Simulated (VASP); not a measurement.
Crystal: ScAg.

```xyz
2
Lattice="3.4120 0.0000 0.0000 0.0000 3.4120 0.0000 0.0000 0.0000 3.4120" Properties=species:S:1:pos:R:3 pbc="T T T"
Sc    1.7060    1.7060    1.7060
Ag    0.0000    0.0000    0.0000
```

- Program: VASP 6.6.1
- Task: relaxation of cell and atoms
- Functional: LDA
- Potentials or basis: VASP PAW LDA potentials, release 64 (Sc_sv, Ag)
- Cutoff: 600 eV
- k mesh: 12 × 12 × 12
- Occupations: gaussian, width 0.1 eV
- Spin: no spin polarisation

At the start: pressure -5.5 GPa; volume 19.86 Å³/atom.

Task: Where does the relaxation end?

Result: Over 3 steps the energy falls by 21.6 meV/atom and the volume is 18.67 Å³/atom (-6.0 %); space group Pm-3m (No. 221, to 0.05 Å).

The path:
| step | energy change (eV) | largest force (eV/Å) | pressure (GPa) | volume (Å³) |
| --- | --- | --- | --- | --- |
| 1 | 0.0000 | 0.0000 | -5.50 | 39.72 |
| 2 | -0.0248 | 0.0000 | 4.33 | 35.93 |
| 3 | -0.0431 | 0.0000 | -0.03 | 37.35 |

Final structure:
```
CELL_PARAMETERS angstrom
3.34269 0.00000 0.00000
0.00000 3.34269 0.00000
0.00000 0.00000 3.34269
ATOMIC_POSITIONS crystal
Sc 0.50000 0.50000 0.50000
Ag 0.00000 0.00000 0.00000
```

Timing: the LDA cell relaxation behind this (2 atoms in its input) took 99 s on one MPI rank of Intel Xeon Platinum 8488C (Sapphire Rapids). Command: `mpirun -np 1 vasp_std > vasp.out`. The host was shared, so the time is rough.
